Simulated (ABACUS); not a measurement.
A run of ABACUS 3.10.1 is set up as follows.

File INPUT:

```
INPUT_PARAMETERS
suffix              HgS
calculation         scf
basis_type          lcao
pseudo_dir          ./
orbital_dir         ./
symmetry            1
dft_functional      pbe
ecutwfc             100
pseudo_rcut         10
nspin               1
nbands              17
ks_solver           genelpa
smearing_method     fd
smearing_sigma      0.00367493
scf_thr             1e-07
scf_nmax            100
mixing_type         broyden
mixing_beta         0.7
cal_force           1
cal_stress          1
out_mul             1
out_chg             1
out_pot             2
out_elf             1
```

Contents of STRU:

```
ATOMIC_SPECIES
Hg 200.5920 Hg.upf
S 32.0600 S.upf

NUMERICAL_ORBITAL
Hg_confined-atom_7au_4s3p3d1f.orb
S_confined-atom_7au_3s3p2d1f.orb

LATTICE_CONSTANT
1.8897261246

LATTICE_VECTORS
0.0000000000 2.9258500000 2.9258500000
2.9258500000 0.0000000000 2.9258500000
2.9258500000 2.9258500000 0.0000000000

ATOMIC_POSITIONS
Direct

Hg
0.0
1
0.0000000000 0.0000000000 0.0000000000 1 1 1

S
0.0
1
0.7500000000 0.7500000000 0.7500000000 1 1 1
```

The input KPT:

```
K_POINTS
0
Gamma
8 8 8 0 0 0
```

Potentials or basis: PseudoDojo NC SR 0.4.1 PBE standard, TZDP LCAO (the cutoffs set its grid).

The run is started by

```sh
$ OMP_NUM_THREADS=1 mpirun -np 4 abacus > log
```

Q: What does it give for the Mulliken charges?

A: Hg +0.30; S -0.30 e.

Q: Predict the band gap on the k mesh.

A: None (metal or under the smearing width).

Q: What does it give for the pressure?

A: 4.5 GPa.

Caveat: the atomic orbitals were generated for these runs and aren't a published set; the basis of atomic orbitals isn't converged, which shifts pressures, moduli and gaps. Spin-orbit coupling is left out, which matters for the levels of Hg.

Time and hardware: the PBE single point behind this (2 atoms in its input) needed 6.5 s of wall time on 4 MPI ranks of AMD EPYC 9B14 (Zen 4). The host was shared with other jobs, which can slow a run.
